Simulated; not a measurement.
# How LuN (Fm-3m) stiffens under pressure

```
CELL_PARAMETERS angstrom
0.00000 2.35095 2.35095
2.35095 0.00000 2.35095
2.35095 2.35095 0.00000
ATOMIC_POSITIONS crystal
Lu 0.00000 0.00000 0.00000
N 0.50000 0.50000 0.50000
```

This is the zero-pressure cell. At each pressure cell and atoms are relaxed in this structure, and the constants are slopes of the stress at strains of ±0.005 with relaxed ions (the coefficients that govern stability under load). Level: PBEsol, PAW on the program's default frozen-core files (fitted under PBE), scalar-relativistic; k mesh 18×18×18, strains of ±0.005, Fermi-Dirac smearing of 0.050 eV, cutoff 420 eV. P is the pressure of the relaxed cell, less that of this one.

```
P (GPa)    V/V₀  C11 (GPa)  C12 (GPa)  C44 (GPa)
   0.00  1.0000      398.7       76.8      148.5
   0.98  0.9947      408.1       77.8      149.0
   1.95  0.9897      417.4       78.8      149.4
   4.00  0.9793      436.9       81.2      150.4
   7.00       ?          ?          ?          ?
  10.00  0.9519      493.1       88.2      152.9
  15.00  0.9317      538.3       93.8      154.6
```

Question: Does the bulk modulus from the constants agree with the pressure-volume curve?

Answer: A third-order Birch-Murnaghan fit to the volumes shown (F against f, f = [(V₀/V)^(2/3) − 1]/2) gives B₀ = 183.9 GPa and B′ = 4.0. Its −V dP/dV stands beside (C11 + 2C12)/3:

```
P (GPa)  from P(V)  from the constants
   0.00      183.9               184.1
   0.98      187.8               187.9
   1.95      191.7               191.7
   4.00      199.8               199.8
  10.00      222.9               223.2
  15.00      241.9               242.0
```

Question: What are the pressure derivatives at zero pressure?

Answer: Slopes at V₀ of quadratic fits in −ln(V/V₀) through the first four rows shown, divided by B₀: dC11/dP = 9.5, dC12/dP = 1.0, dC44/dP = 0.5. The mean slopes up to 2.0 GPa are 9.5, 1.1, 0.5; curvature and scatter of the constants part the two. The combination (dC11/dP + 2 dC12/dP)/3 = 3.9 stands against B′.

Question: Fill the row at 7.00 GPa.

Answer: Cubic fits in −ln(V/V₀) through all rows shown give C11 = 465.2, C12 = 84.7, C44 = 151.7 GPa. Computed: V/V₀ = 0.9651, C11 (GPa) = 465.2, C12 (GPa) = 84.6, C44 (GPa) = 151.7.

Question: Does a shear stiffness soften?

Answer: C44 goes from 148.5 to 154.6 GPa; (C11 − C12)/2 goes from 161.0 to 222.2 GPa. Neither ends more than 3 % under its start, and the lattice stays mechanically stable over this range.

Limits of these numbers: no other phase was computed; many crystals of this kind change structure within this range, and rows or crossings beyond such a change describe a metastable lattice; frozen-core PAW files fitted under PBE, their cores solved anew for the functional of the run; responses of metals move with mesh and smearing; phonons weren't checked at these pressures.

Wall-clock times with 2 atoms in the input: PBEsol relaxation (7 runs), 18 to 36 s each; PBEsol elastic-constant run (7 runs), 71 to 83 s each. They ran on one thread of Intel Xeon Platinum 8488C (Sapphire Rapids). Launch command: `dft run input.yaml --threads 1 --pin off --max-ram 3072MiB --backend cpu --events-out ev --progress --plain --runs-dir out`. This isn't a like-for-like benchmark. The hosts were shared with other jobs. The program was a development build.
